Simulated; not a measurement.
Input and command of a calculation (plane waves; scalar-relativistic PAW potentials unless the input names others):

```yaml
crystal:
  lattice:
    - [0.0, 1.9197, 1.823715]
    - [1.9197, 0.0, 1.823715]
    - [1.9197, 1.9197, 0.0]
  atoms:
    - { symbol: Ir, position: [0.0, 0.0, 0.0] }
basis:
  ecutwfc: 500
  ecutrho_ratio: 1
kpoints:
  mp_grid: { grid: [22, 22, 22] }
hamiltonian:
  xc: r2scan
scf:
  occupations: { method: gaussian, width: 0.15 }
  max_iter: 50
output:
  forces: true
  eigenvalues: true
  stress: true
```

```bash
dft run input.yaml --threads 1 --pin off --max-ram 2560MiB --backend cpu --events-out ev --progress --plain --runs-dir out
```

Abridged log:
```
Pseudopotentials: kind: paw
Pseudopotential: Ir, paw, valence charge 17, recommended cutoff 500 eV (meta_gga)
Functional definition: r2SCAN
Crystal: 1 atom, lattice volume = 13.442 Å³
Basis set: ecut = 500 eV, 331 PW (Γ), exchange–correlation on 64×64×64 points (64 copies of the dense FFT grid, shifted against one another)
Bands: 13, of which v1, the nominal top of the filled ones, is band 9 counted from 1 (8 counted from 0)
Symmetry: 16 space group operations
Space group: I4/mmm (ITA 139), of the structure as read, at distance tolerance 2.4e-5 Å
k-points: 834 of 10648
Initial density: superposition of atomic densities (neutral atoms: chi_scale 0, normalization atom), corrected by the library's trained network
Initial wavefunctions: pseudopotential atomic-orbital guess
Functional: x = r2scan, c = r2scan; τ floored in thin density (d = 2e-4 eV/Å³)
SCF iter   1: F=—  HF=-11948.705687 eV  |F-HF|=—  |Δ(HF+E_count)|=         —  Δρ=1.21e-2  dr2=8.98e-3  dr2_τ=5.65e-2  ethr=1.77e-3  ⟨swp⟩=5.0  Hψ=60183  notcnv=0
SCF iter   2: F=—  HF=-11948.740023 eV  |F-HF|=—  |Δ(HF+E_count)|=   3.43e-2  Δρ=5.73e-3  dr2=8.54e-4  dr2_τ=1.95e-4  ethr=5.28e-5  ⟨swp⟩=2.0  Hψ=26568  notcnv=0  defer=115
SCF iter   3: F=—  HF=-11948.741100 eV  |F-HF|=—  |Δ(HF+E_count)|=   1.08e-3  Δρ=1.83e-3  dr2=7.17e-5  dr2_τ=1.17e-5  ethr=5.02e-6  ⟨swp⟩=2.8  Hψ=17339  notcnv=0  defer=115
SCF iter   4: F=—  HF=-11948.741245 eV  |F-HF|=—  |Δ(HF+E_count)|=   1.44e-4  Δρ=1.84e-4  dr2=7.42e-7  dr2_τ=5.86e-8  ethr=4.22e-7  ⟨swp⟩=2.0  Hψ=17682  notcnv=0  defer=115
SCF iter   5: F=-11948.741247 eV  HF=-11948.741247 eV  |F-HF|=9.69e-9  |Δ(HF+E_count)|=   2.74e-6  Δρ=1.82e-5  dr2=3.14e-8  dr2_τ=8.62e-9  ethr=4.36e-9  ⟨swp⟩=2.0  Hψ=17702  notcnv=0  defer=115
SCF iter   6: F=-11948.741247 eV  HF=-11948.741247 eV  |F-HF|=6.51e-10  |Δ(HF+E_count)|=   1.38e-9  Δρ=4.72e-6  dr2=1.41e-9  dr2_τ=2.77e-10  ethr=1.85e-10  ⟨swp⟩=3.4  Hψ=39605  notcnv=0
SCF 1 converged in 6 iterations: F = -11948.741247 eV  dr2 = 1.41e-9
SCF converged after 6 iterations
Free energy (F): -11948.741247 eV
Harris-Foulkes:  -11948.741247 eV  (|F-HF|=6.51e-10)
Internal energy: -11948.730561 eV  (E = F + TS)
E sigma→0 (E₀):  -11948.735904 eV
Entropy (-TS):   -0.010686 eV (-10.686 meV/atom)
Fermi energy:    27.283649 eV
--- Forces (eV/Å), atoms counted from 1 ---
  atom   1  Ir     0.00000000     0.00000000     0.00000000
--- Stress (GPa, compression-positive) ---
       29.535842       0.000000       0.000000
        0.000000      29.535842       0.000000
        0.000000       0.000000      47.783262
  P = ⅓ Tr σ = 35.6183 GPa (356.183 kbar)
```

Task: Find the fault.

Result: The fault is a density cutoff too low for products of the waves, which reach up to 4 times the waves' cutoff (basis.ecutrho_ratio: not typed → 1, the first being the value of the sound run). Setting it back cures it. The log, from which this was withheld above, says: «Warning: basis.ecutrho_ratio = 1 (ecutrho = 500 eV) is below the records' recommended 2000 eV» «settings of this run that can trade accuracy for cost: basis.ecutrho_ratio < 4. Do not mix this run's numbers with those of runs without the same settings; the input reference describes each key» The run converged all the same, with an energy at zero smearing 102 meV/atom below the reference's, pressure 35.62 GPa, largest force 0.000 eV/Å, no gap on the mesh, so convergence alone doesn't show that an input is right. A reference run from the same start on usual settings converged with pressure 24.65 GPa, largest force 0.000 eV/Å, no gap on the mesh.

It took 17 s on 1 thread of AMD EPYC 7R43 64-Core Processor (Zen 3), with other jobs on the host, peak memory 0.55 GiB.